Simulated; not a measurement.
Field gradients of K2CaC2O6 from run to run

Cell of run 1: an entry of the Crystallography Open Database (COD).

Space group R-3m:H (No. 166); a = 5.3800, c = 18.1200 Å, γ = 120.00°.

| site | Wyckoff | site symmetry | x | y | z |
| --- | --- | --- | --- | --- | --- |
| K | 6c | 3m | 0.0000 | 0.0000 | 0.2130 |
| Ca | 3a | -3m | 0.0000 | 0.0000 | 0.0000 |
| C | 6c | 3m | 0.0000 | 0.0000 | 0.5860 |
| O | 18h | .m | 0.1380 | 0.8620 | 0.5860 |

One atom of each set is listed; the run and its k-mesh use a cell of 11 atoms with edges of 6.79, 6.79, 6.79 Å.

Relaxed positions (PBE, cell held):

K (0.0000, 0.0000, 0.2091)
Ca (0.0000, 0.0000, 0.0000)
C (0.0000, 0.0000, 0.5878)
O (0.1390, 0.8610, 0.5872)

All runs are DFT with the program (plane waves and PAW, scalar-relativistic unless spin–orbit coupling is named, Γ-centred meshes, Fermi–Dirac smearing where given) in this cell.

Run 1: PBE, atoms as given; 420 eV, 5×5×5 k-points, smearing 0.02 eV.
Run 2: PBE, atoms relaxed; 420 eV, 5×5×5 k-points, smearing 0.02 eV.
Run 3: r2SCAN, at the relaxed atoms; 500 eV, 5×5×5 k-points, smearing 0.02 eV.

```csv
run,K V_zz (η),Ca V_zz (η),C V_zz (η),O V_zz (η)
1,2.83 (0.00),-0.38 (0.00),2.63 (0.00),-11.85 (0.99)
```

The results of the other runs, out of order. V_zz in 10²¹ V/m².

| result | K V_zz (η) | Ca V_zz (η) | C V_zz (η) | O V_zz (η) |
| --- | --- | --- | --- | --- |
| A | 2.17 (0.00) | -0.15 (0.00) | 2.60 (0.00) | 12.03 (0.98) |
| B | 2.28 (0.00) | -0.15 (0.00) | 3.10 (0.00) | 12.47 (0.98) |

(1) Which result belongs to which run?

Answers

(1) A is run 2, B is run 3. Taken one at a time, the positions of the atoms (as given or relaxed) move the tensors on these sites by up to 0.66 (largest principal value of the change, on K), the functional (r2SCAN with its higher cutoff) by 0.50 (C). On some sites the largest principal value moves to another axis from run to run, and the sign of V_zz can flip with it. On O η is near 1, so the change of sign is little more than a relabelling of axes.

In runs 1, 3 the atoms aren't at the calculated equilibrium (largest force 0.71, 0.48 eV/Å).

Timing: 3 timed runs behind this (inputs of 11 atoms) took 8.8 to 33 s of wall time each, on one thread of Intel Xeon Platinum 8375C (Ice Lake). Launch command: `dft run input.yaml --threads 1 --pin off --max-ram 2560MiB --backend cpu --events-out ev --progress --plain --runs-dir out`. The hosts were shared, and the program was a development build.
